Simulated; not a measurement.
## Energy ranking of Ca2Bi structures

The calculation used an electronic-structure code, DFT PBE, scalar-relativistic, plane waves, PAW. Settings: cutoff 420 eV, Γ-centred meshes no coarser than 0.19 Å⁻¹ for metals and 0.3 Å⁻¹ for insulators (2π included), Gaussian smearing.

All energies are static (0 K, no zero-point motion). Only the structures computed here compete, so a lower one can exist. For metals, differences of a few meV/atom aren't resolved. Spin–orbit coupling is left out. No run is spin-polarised.

```
#                            started from       space group  atoms  V (Å³/atom)  ΔE (meV/atom)  gap on mesh (eV)
1                           database cell  I4/mmm (No. 139)      6         33.6              0              0.00
2  sites of a reported ZrH2 cell, changed   Fm-3m (No. 225)      3         36.1            122              0.00
3               anti-quartz type, changed  P3_221 (No. 154)      9         36.7            239              0.00
```

The lowest structure: Space group I4/mmm (No. 139), tetragonal, a = 4.863 Å, c = 17.031 Å. Around Ca on Wyckoff site c (2 atoms of the primitive cell) lie 4 Bi at 3.36 Å, 4 Ca at 3.44 Å and 4 Ca at 3.83 Å; Ca on Wyckoff site e (2 atoms of the primitive cell) has 1 Bi at 3.23 Å, 4 Bi at 3.50 Å and 4 Ca at 3.83 Å; Bi is coordinated by 9 Ca at 3.23–3.50 Å. Its energy against the elements is -0.77 eV/atom. Formation energies are uncorrected and refer to the lowest elemental structures computed at the same level.

```
Ca Bi
1.0
    -2.43145    2.43145    8.51548
     2.43145   -2.43145    8.51548
     2.43145    2.43145   -8.51548
Ca Bi
4 2
Direct
  0.50000 0.00000 0.50000
  0.00000 0.50000 0.50000
  0.32628 0.32628 0.00000
  0.67372 0.67372 0.00000
  0.13650 0.13650 0.00000
  0.86350 0.86350 0.00000
```

The second: Space group Fm-3m (No. 225), cubic, a = 7.570 Å. Around Ca lie 4 Bi at 3.28 Å and 6 Ca at 3.78 Å; Bi is coordinated by 8 Ca at 3.28 Å.

Timing: 7 of the runs behind this needed 4 s to 3 min of wall time each (median 23 s), on 1 to 4 threads of various Arm Neoverse and Intel Xeon processors (where recorded). Launch command of the longest: `dft run input.yaml --threads 1 --pin off --max-ram 2560MiB --backend cpu --events-out ev --progress --plain --runs-dir out`. Some hosts were shared, so the times are rough. The program was a development build.
